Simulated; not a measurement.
Runs of the program on YbS. It takes space group Fm-3m (No. 225, cubic). Conventional cell: a = 5.677 Å, b = 5.677 Å, c = 5.677 Å, α = 90.00°, β = 90.00°, γ = 90.00°. Yb (site symmetry m-3m) is surrounded by 6 S at 2.84 Å. S (site symmetry m-3m) has 6 Yb at 2.84 Å as nearest neighbours.

```tsv
task	level	spin	cell	k mesh	cutoff (eV)	smearing	points for each segment of the path	gap on the mesh (eV)	pressure (GPa)	moment (μB)
relaxation of cell and atoms	BLYP	collinear, ferromagnetic start	relaxed	8 × 8 × 8	420	fermi-dirac 0.05 eV	-	none	0.0	0.00
band structure	r2SCAN	collinear, ferromagnetic start	as given	8 × 8 × 8	500	fermi-dirac 0.05 eV	14	none	-3.7	0.00
band structure	r2SCAN	non-collinear, ferromagnetic start, SOC	as given	6 × 6 × 6	500	fermi-dirac 0.05 eV	14	none	-4.7	0.00
single point	PBE	collinear, ferromagnetic start	as given	8 × 8 × 8	420	gaussian 0.012 eV	-	none	(a)	0.02
```

Alike in all rows: potentials or basis built-in PAW.

Estimate the missing entries.

(a) -2.8.

Caveats: without U or exact exchange the f levels are misplaced, which can close gaps and shift moments and volumes; the starting moments weren't kept; spin-orbit coupling is left out, which moves the levels of the heavy elements (some runs); the PAW data sets come from PBE, with cores solved anew for the run's functional, which leaves a small shift of forces and pressure (some runs); the magnetic or orbital state may not be the lowest (some runs); the plane-wave basis is chosen anew once the cell has moved, so the energies of steps on either side of that aren't comparable (some runs).

A k mesh can miss the band edges, and rows without SOC leave out spin-orbit coupling on Yb.

A gap of «none» marks a metal or a gap under the smearing width.

Wall-clock times with 2 atoms in the input: PBE single point, 4.8 s; BLYP cell relaxation, 15 s; r2SCAN band structure, 18 s; r2SCAN band structure with spin-orbit coupling, 2.3 min. They ran on 2 threads of Intel Xeon Platinum 8259CL (Skylake/Cascade Lake). Launch command: `dft run input.yaml --threads 2 --pin off --max-ram 5632MiB --backend cpu --events-out ev --progress --plain --runs-dir out`. The times give a sense of scale, and aren't a controlled comparison. The hosts were shared, and the program was a development build.
